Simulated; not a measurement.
This script for a phonon calculation by linear response of KI, space group Pm-3m with the Python package of the program (0.2.0) holds a mistake.

The script reads `ki.xyz`:
```text
2
Lattice="4.29119666 0.0 0.0 0.0 4.29119666 0.0 0.0 0.0 4.29119666" Properties=species:S:1:pos:R:3 pbc="T T T"
K     0.00000000    0.00000000    0.00000000
I     2.14559833    2.14559833    2.14559833
```

The script, `run_dfpt.py`:
```python
from pathlib import Path

import dft as az
import numpy as np

XC = "lda"
ECUT = 470
OCCUPATIONS = "fixed"
KMESH = (4, 4, 4)

cell = az.Crystal.from_extxyz("ki.xyz")

base = cell.calculation()
base = base.functional(XC)
base = base.basis(ECUT)
base = base.occupations(OCCUPATIONS)
base = base.kpoints(*KMESH)
base = base.phonons("dfpt")
res = base.run(cores=2, threads=1, pin="off", runs_dir="runs")
ph = res.phonons

print("Gamma modes (1/cm):", " ".join(f"{w:.1f}" for w in ph.gamma_omega_inv_cm))
print("in meV:", " ".join(f"{w * 0.1239842:.2f}" for w in ph.gamma_omega_inv_cm))
```

```console
$ python run_dfpt.py
Traceback (most recent call last):
  File "run_dfpt.py", line 19, in <module>
    res = base.run(cores=2, threads=1, pin="off", runs_dir="runs")
TypeError: Calculation.run() got an unexpected keyword argument 'cores'
```

Find the fault and give the corrected script.

The fault: run() has no such keyword. The change:

```diff
--- before
+++ after
@@ -18,3 +18,3 @@
 base = base.phonons("dfpt")
-res = base.run(cores=2, threads=1, pin="off", runs_dir="runs")
+res = base.run(threads=1, pin="off", runs_dir="runs")
 ph = res.phonons
```

The mended script runs so:

Output of `python run_dfpt.py`:
```text
Gamma modes (1/cm): 0.0 0.0 0.0 53.9 53.9 53.9
in meV: 0.00 0.00 0.00 6.69 6.69 6.69
```

Notes:
- The cell isn't relaxed first, so the values belong to this volume.
- No non-analytic term is added, so at the zone centre the longitudinal optical modes of a polar crystal aren't split off.
- This cell is a computed structure, which may not be the phase found in nature.
- The structure is taken as given; imaginary modes can come from an unrelaxed or unstable start.
- Timing: 8.1 s on 1 thread of Arm Neoverse V1, on a shared host, peak memory 0.49 GiB.

(Lines on the test bed's own set-up are left out of the output.)
